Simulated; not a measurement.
Runs of the program on ZrO2. Symmetry: Pca2_1, No. 29, orthorhombic system. The conventional cell has a = 5.260 Å, b = 5.068 Å, c = 5.077 Å, α = 90.00°, β = 90.00°, γ = 90.00°. Zr (site symmetry 1) has 7 O at 2.05 to 2.26 Å as nearest neighbours. Around O (site symmetry 1) lie 4 Zr at 2.11 to 2.26 Å. Around O (site symmetry 1) lie 3 Zr at 2.05 to 2.15 Å. Measurements of this composition are mostly on another form, of space group No. 14.

```csv
task,level,U,cell,hubbard projectors,double counting,points for each segment of the path,gap on the mesh (eV),pressure (GPa),relaxed volume (Å³/atom),largest force (eV/Å)
relaxation of cell and atoms,revPBE,-,relaxed,-,-,-,3.89,0.0,11.81,0.01
relaxation of cell and atoms,PBE+U,Zr d U = 1 eV,relaxed,ortho-atomic (the default),fll (the default),-,(b),0.0,11.65,0.01
relaxation of cell and atoms,PBEsol,-,relaxed,-,-,-,3.86,0.0,(a),-
band structure,BLYP,-,as given,-,-,10,3.94,12.9,-,0.26
relaxation of cell and atoms,BLYP,-,relaxed,-,-,-,3.88,0.0,12.00,-
```

Alike in all rows: potentials or basis built-in PAW; no spin polarisation; k mesh 5 × 5 × 5; cutoff (eV) 420; smearing fermi-dirac 0.05 eV.

Task: Fill in the values left out.

Result: (a) 11.22; (b) 4.00.

Caveats: odd divisions of the mesh miss points on the zone boundary, where band edges often lie, so the gap on the mesh can be too wide (some runs); the plane-wave basis is chosen anew once the cell has moved, so the energies of steps on either side of that aren't comparable (some runs); the PAW data sets come from PBE, with cores solved anew for the run's functional, which leaves a small shift of forces and pressure (some runs); the potentials were made for another functional, which shifts forces and pressure (some runs).

A k mesh can miss the band edges, and the runs leave out spin-orbit coupling on Zr.

Not every run made on this cell is shown here.

Wall-clock times with 12 atoms in the input: BLYP band structure, 27 s; BLYP cell relaxation, 28 s; PBE+U cell relaxation, 55 s; revPBE cell relaxation, 62 s; PBEsol cell relaxation, 75 s. They ran on 4 threads of various AMD EPYC, Arm Neoverse and Intel Xeon processors. Launch command: `dft run input.yaml --threads 4 --pin off --max-ram 11264MiB --backend cpu --events-out ev --progress --plain --runs-dir out`. Each time covers all that its run computed. The hosts were shared, so the times are rough. The program was a development build.
